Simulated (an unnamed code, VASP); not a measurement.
CdO2 in VASP and in the unnamed code

Contents of INCAR:

```
SYSTEM = CdO2
PREC     = Accurate       ! precision mode
ENCUT    = 520            ! plane-wave cutoff, eV
EDIFF    = 1E-7           ! SCF threshold, eV
ISMEAR   = -1             ! smearing method
SIGMA    = 0.05           ! smearing width, eV
LREAL    = .False.        ! projectors in reciprocal space
LASPH    = .True.         ! aspherical terms in the spheres
NELM     = 100            ! most SCF steps
ALGO     = Normal         ! electronic algorithm
ISIF     = 2              ! what is computed and relaxed
LWAVE    = .False.        ! write WAVECAR
LCHARG   = .True.         ! write CHGCAR
GGA      = PE             ! functional
LELF     = .True.         ! ELF
LVHAR    = .True.       
NBANDS   = 19             ! bands
```

The input KPOINTS:

```
regular mesh
0
Gamma
  9 9 7
  0 0 0
```

The input POSCAR:

```
CdO2
1.0
    3.4762295762      0.0000000000      0.0000000000
   -1.7381147881      3.0105031223      0.0000000000
    0.0000000000      0.0000000000      4.1480760000
Cd O
1 2
Direct
    0.0000000000      0.0000000000      0.0000000000
    0.3333333333      0.6666666667      0.2442190000
    0.6666666667      0.3333333333      0.7557810000
```

input.yaml

```yaml
crystal:
  lattice:
    - [3.4762295762, 0.0, 0.0]
    - [-1.7381147881, 3.0105031223, 0.0]
    - [0.0, 0.0, 4.148076]
  atoms:
    - { symbol: Cd, position: [0.0, 0.0, 0.0] }
    - { symbol: O, position: [0.3333333333, 0.6666666667, 0.244219] }
    - { symbol: O, position: [0.6666666667, 0.3333333333, 0.755781] }
hamiltonian:
  xc: pbe
  pseudopotentials: { kind: paw }
kpoints:
  mp_grid: { grid: [9, 9, 7] }
scf:
  occupations: { method: fermi_dirac, width: 0.05 }
output:
  forces: true
  stress: true
  eigenvalues: true
```

The cell comes from a database or a generator and needn't be the stable form of this composition.

Alike in both runs: task single point; functional PBE; k mesh 9 × 9 × 7; occupations fermi-dirac, width 0.05 eV; no spin polarisation.

|  | VASP | unnamed code |
| --- | --- | --- |
| version | VASP 6.6.1 | unnamed code |
| potentials or method | VASP PAW PBE potentials, release 64 (Cd, O) | unnamed-code PAW |
| plane-wave cutoff (eV) | 520 | 420 |
| valence electrons in the cell | 24 | 32 |

The unnamed code gave:

| Quantity | Value |
| --- | --- |
| gap on the k mesh at the Fermi level (eV) | none |
| pressure (GPa) | -5.4 |
| largest component of the traceless stress (GPa) | 0.12 |
| rms of the force components (eV/Å) | 0.043 |

Which values does VASP return?

gap on the k mesh at the Fermi level (eV): none; pressure (GPa): -4.1; largest component of the traceless stress (GPa): 0.54; rms of the force components (eV/Å): 0.010.

Atom by atom the forces differ by 0.053 eV/Å (rms over components). A gap of «none» marks a metal or a gap that the smearing closes. The functional is the same, so the differences come from potentials, cutoffs and numerics. The two sets of potentials don't hold the same shells in valence.

Caveats: the pressure holds a Pulay correction of +0.6 GPa for the finite cutoff (unnamed code).

Run times:

|  | VASP | unnamed code |
| --- | --- | --- |
| wall time | not given | 1.9 s |
| run on | 1 core | 2 threads |
| processor | AMD EPYC 9R45 (Zen 5) | Arm Neoverse V1 |
| launch command | `mpirun -np 1 vasp_std > vasp.out` | `dft run input.yaml --threads 2 --pin off --max-ram 5120MiB --backend cpu --events-out ev --progress --plain --runs-dir out` |

Each time is that of a single run on a host shared with other jobs, which can slow it. A time includes anything else that the run computed. The unnamed code was a development build. These times show the scale of the cost.
